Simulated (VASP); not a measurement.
Ba2HfO4: single point with PBE

Ba2HfO4:

```
Ba Hf O
1.0
    -2.09867    2.09867    6.76476
     2.09867   -2.09867    6.76476
     2.09867    2.09867   -6.76476
Ba Hf O
2 1 4
Direct
  0.35243 0.35243 0.00000
  0.64757 0.64757 0.00000
  0.00000 0.00000 0.00000
  0.50000 0.00000 0.50000
  0.00000 0.50000 0.50000
  0.15666 0.15666 0.00000
  0.84334 0.84334 0.00000
```

The cell comes from a database or a generator and needn't be the stable form of this composition.

| Quantity | Value |
| --- | --- |
| Program | VASP 6.6.1 |
| Task | single point |
| Functional | PBE |
| Potentials or basis | VASP PAW PBE potentials, release 64 (Ba_sv, Hf_pv, O) |
| Cutoff | 520 eV |
| k mesh | 8 × 8 × 8 |
| Occupations | gaussian, width 0.02 eV |
| Spin | no spin polarisation |
| Dipole correction | no |
| Further INCAR settings | ALGO = Fast; EDIFF = 1e-06; NBANDS = 36 |

```yaml
Pressure: 0.2 GPa
Largest_force: 0.220 eV/Å
Band_gap_on_the_k_mesh: 3.47 eV, indirect (least direct gap 3.67 eV)
```

Forces on the atoms (eV/Å):
```
Ba   0.000  0.000  0.022
Ba   0.000  0.000 -0.022
Hf   0.000  0.000  0.000
O    0.000  0.000  0.000
O    0.000  0.000  0.000
O    0.000  0.000 -0.220
O    0.000  0.000  0.220
```

Stress tensor (GPa, compression positive):
```
0.05 0.00 0.00
0.00 0.05 0.00
0.00 0.00 0.57
```

Levels at points of the mesh, in eV from the valence-band top:
```
           k point  band 24  band 25  band 26  band 27  band 28  band 29  band 30  band 31
(0.00, 0.00, 0.00)    -0.83    -0.24    -0.24    -0.16     3.52     4.10     4.10     4.25
(0.50, 0.00, 0.00)    -1.26    -0.65    -0.27    -0.26     5.07     5.25     5.64     6.02
(0.50, 0.50, 0.00)    -0.44    -0.41    -0.39    -0.06     4.41     4.96     5.98     6.28
(0.50, 0.50, 0.50)    -0.92    -0.51    -0.20    -0.20     3.47     3.57     5.01     5.01
```

It took 6.6 min on 1 thread of Intel(R) Xeon(R) 6975P-C (Granite Rapids) (shared host), peak memory 0.54 GiB.

Caveat: spin-orbit coupling is left out, which moves the levels of the heavy elements. A hybrid or GW would open this gap; PBE tends to underestimate it.
